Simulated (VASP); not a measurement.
Crystal: HfPbO3.

```
CELL_PARAMETERS angstrom
4.15548 0.00000 0.00000
0.00000 4.15548 0.00000
0.00000 0.00000 4.15548
ATOMIC_POSITIONS crystal
Pb 0.00000 0.00000 0.00000
Hf 0.50000 0.50000 0.50000
O 0.50000 0.50000 0.00000
O 0.50000 0.00000 0.50000
O 0.00000 0.50000 0.50000
```

The cell comes from a database or a generator and needn't be the stable form of this composition.

```yaml
Program: VASP 6.6.1
Task: single point
Functional: LDA
Potentials_or_basis: VASP PAW LDA potentials, release 64 (Pb_d, Hf_pv, O)
Cutoff: 900 eV
k_mesh: 9 × 9 × 9
Occupations: gaussian, width 0.05 eV
Spin: no spin polarisation
```

On this cell: pressure -9.8 GPa; largest force zero by symmetry; band gap on the k mesh 2.48 eV, indirect (least direct gap 2.59 eV).

The same run follows on a disturbed copy (grid = ENCUT=900 k=9x9x9 ISMEAR=0 SIGMA=0.05 PREC=Accurate EDIFF=1e-08 LREAL=False ADDGRID=False LASPH=True; atoms moved at random, drawn with an rms of 0.1 Å):

```
CELL_PARAMETERS angstrom
4.15548 0.00000 0.00000
0.00000 4.15548 0.00000
0.00000 0.00000 4.15548
ATOMIC_POSITIONS crystal
Pb 0.99663 0.00996 0.01821
Hf 0.50321 0.47860 0.47116
O 0.50133 0.50952 0.98696
O 0.47123 0.00377 0.51317
O 0.98581 0.49559 0.48107
```

Q: What changes?

A: The energy moves by +29.1 meV/atom; pressure -8.7 GPa; largest force 1.639 eV/Å; band gap on the k mesh 2.44 eV, indirect (least direct gap 2.54 eV).

Forces on the atoms (eV/Å):
```
Pb   0.204 -0.209 -0.201
Hf  -0.638  1.132  1.000
O   -0.140 -0.146 -0.083
O    0.012 -0.722 -0.453
O    0.562 -0.055 -0.262
```

Stress tensor (GPa, compression positive):
```
-8.07  0.01  0.25
 0.01 -8.71  0.16
 0.25  0.16 -9.17
```

Caveats: spin-orbit coupling is left out, which as a rule narrows the gap of such compounds by several tenths of an eV; an odd mesh through Γ misses points on the zone boundary, where band edges often lie.

Of two timed runs behind this (LDA single point; inputs of 5 atoms), the shorter needed 2 min of wall time and the longer 20 min, on one MPI rank of Intel Xeon Platinum 8259CL (Skylake/Cascade Lake). Launch command: `mpirun -np 1 vasp_std > vasp.out`. The hosts were shared, so the times are rough.
